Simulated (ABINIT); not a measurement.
The system is TaF3.

```
Ta F
1.0
     3.90120    0.00000    0.00000
     0.00000    3.90120    0.00000
     0.00000    0.00000    3.90120
Ta F
1 3
Direct
  0.00000 0.00000 0.00000
  0.00000 0.00000 0.50000
  0.00000 0.50000 0.00000
  0.50000 0.00000 0.00000
```

Base run:

- Program: ABINIT 10.8.3 (patched build)
- Functional: LDA
- Potentials or basis: JTH PAW PBE v2.0
- Cutoff: 626 eV
- k mesh: 7 × 7 × 7
- Occupations: fermi-dirac, width 0.05 eV
- Spin: no spin polarisation
- Hubbard terms: Ta d U = 8 eV

Its results: band gap on the k mesh none (metal or under the smearing width); pressure 24.3 GPa.

The run is repeated on the same cell with these changes: hubbard terms from Ta d U = 8 eV to Ta d U = 0 eV. What comes out?

Band gap on the k mesh none (metal or under the smearing width); pressure 15.4 GPa.

Caveats: the PAW data sets were made with another functional, which shifts forces and pressure a little; U without spin polarisation on a metal has little footing.

Not every run made on this cell is shown here.

Of two timed runs behind this (LDA+U single point; inputs of 4 atoms), the shorter took 35 s of wall time and the longer 39 s, on one thread of Arm Neoverse V1. Launch command: `abinit run.abi > log 2>&1`. The hosts were shared with other jobs, which can slow a run.
